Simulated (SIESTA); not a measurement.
The system is NbC (Niobocarbide).

```xyz
2
Lattice="0.0000 2.2346 2.2346 2.2346 0.0000 2.2346 2.2346 2.2346 0.0000" Properties=species:S:1:pos:R:3 pbc="T T T"
Nb    0.0000    0.0000    0.0000
C     2.2346    2.2346    2.2346
```

Base run:

```yaml
Program: SIESTA 5.4.2
Functional: PBE
Potentials_or_basis: PseudoDojo 0.4 standard (PBE files)
Basis: SZP (energy shift 0.003 Ry)
Grid_cutoff: 800 Ry
Energy_shift: 0.003 Ry
k_mesh: 10 × 10 × 10
Occupations: fermi-dirac, width 0.05 eV
Spin: no spin polarisation
```

Its results: band gap on the k mesh none (metal or under the smearing width); pressure 7.6 GPa.

Q: The run is repeated on the same cell with these changes: basis from SZP (energy shift 0.003 Ry) to SZ (energy shift 0.003 Ry). What comes out?

A: Band gap on the k mesh none (metal or under the smearing width); pressure 9.2 GPa.

Caveats: the basis of atomic orbitals isn't converged, which shifts pressures, moduli and gaps; the basis has no polarisation orbitals (some runs).

Time and hardware: of two timed runs behind this (PBE single point; inputs of 2 atoms), the shorter took 23 s of wall time and the longer 67 s, on one thread of Intel Xeon 6975P-C (Granite Rapids). Launch command of the longer: `siesta NbC.fdf > NbC.out 2>&1`. The hosts were shared with other jobs.
